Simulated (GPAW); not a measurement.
Runs of GPAW 26.7.0 on YHg. The structure is cubic, space group Pm-3m (No. 221). Conventional cell: a = 3.680 Å, b = 3.680 Å, c = 3.680 Å, α = 90.00°, β = 90.00°, γ = 90.00°. Hg (site symmetry m-3m) is surrounded by 8 Y at 3.19 Å. Y (site symmetry m-3m) has 8 Hg at 3.19 Å as nearest neighbours. 

```tsv
task	level	potentials or basis	cell	eigensolver	optimizer	fmax	max steps	convergence	gap on the mesh (eV)	pressure (GPa)	relaxed volume (Å³/atom)
single point	PBE	GPAW PAW data sets (gpaw-data 1.2.1), pw	as given	-	-	-	-	-	none	2.9	-
relaxation of cell and atoms	BLYP	PAW data sets generated in the run's folder for this functional, pw	relaxed	davidson	BFGS	0.02 eV/Å	60	density=1e-05 forces=0.0001	none	0.0	(b)
relaxation of cell and atoms	LDA	the program's PAW data sets (release 1.2.1) made for this functional, pw	relaxed	-	BFGS	0.02 eV/Å	60	density=1e-05 forces=0.0001	none	0.0	(c)
relaxation of cell and atoms	r2SCAN	GPAW PAW data sets (gpaw-data 1.2.1), pw	relaxed	-	BFGS	0.02 eV/Å	60	density=1e-05 forces=0.0001	none	0.0	25.52
relaxation of cell and atoms	RPBE	the program's PAW data sets (release 1.2.1) made for this functional, pw	relaxed	-	BFGS	0.02 eV/Å	60	density=1e-05 forces=0.0001	none	0.0	26.81
relaxation of cell and atoms	revPBE	the program's PAW data sets (release 1.2.1) made for this functional, pw	relaxed	-	BFGS	0.02 eV/Å	60	density=1e-05 forces=0.0001	none	0.0	26.57
relaxation of cell and atoms	PBEsol	PAW data sets generated in the run's folder for this functional, pw	relaxed	-	BFGS	0.02 eV/Å	60	density=1e-05 forces=0.0001	none	0.0	24.70
relaxation of cell and atoms	PBE	GPAW PAW data sets (gpaw-data 1.2.1), pw	relaxed	-	BFGS	0.02 eV/Å	60	density=1e-05 forces=0.0001	none	0.1	(a)
```

Alike in all rows: no spin polarisation; k mesh 7 × 7 × 7; cutoff (eV) 600; smearing fermi-dirac 0.05 eV.

Task: Fill in the values left out.

Result: (a) 25.91; (b) 27.15; (c) 23.87.

Caveats: the real-space grid changes only in steps as the cell moves (some runs); the density grid can change from cell to cell, which puts small steps into energies and stress (some runs); the PAW data sets were made with another functional, which shifts forces and pressure a little (some runs).

A k mesh can miss the band edges, and the runs leave out spin-orbit coupling on Hg, Y.

A gap of «none» marks a metal or a gap under the smearing width.

Cost: 8 timed runs behind this (inputs of 2 atoms) needed 14 s to 2.4 min of wall time each (median 47 s), on one thread of Arm Neoverse V2. Of these: PBE single point, 14 s; PBEsol cell relaxation, 37 s; LDA cell relaxation, 43 s; revPBE cell relaxation, 52 s; BLYP cell relaxation, 56 s; r2SCAN cell relaxation, 2.4 min. Each time covers all that its run computed. The hosts were shared with other jobs.
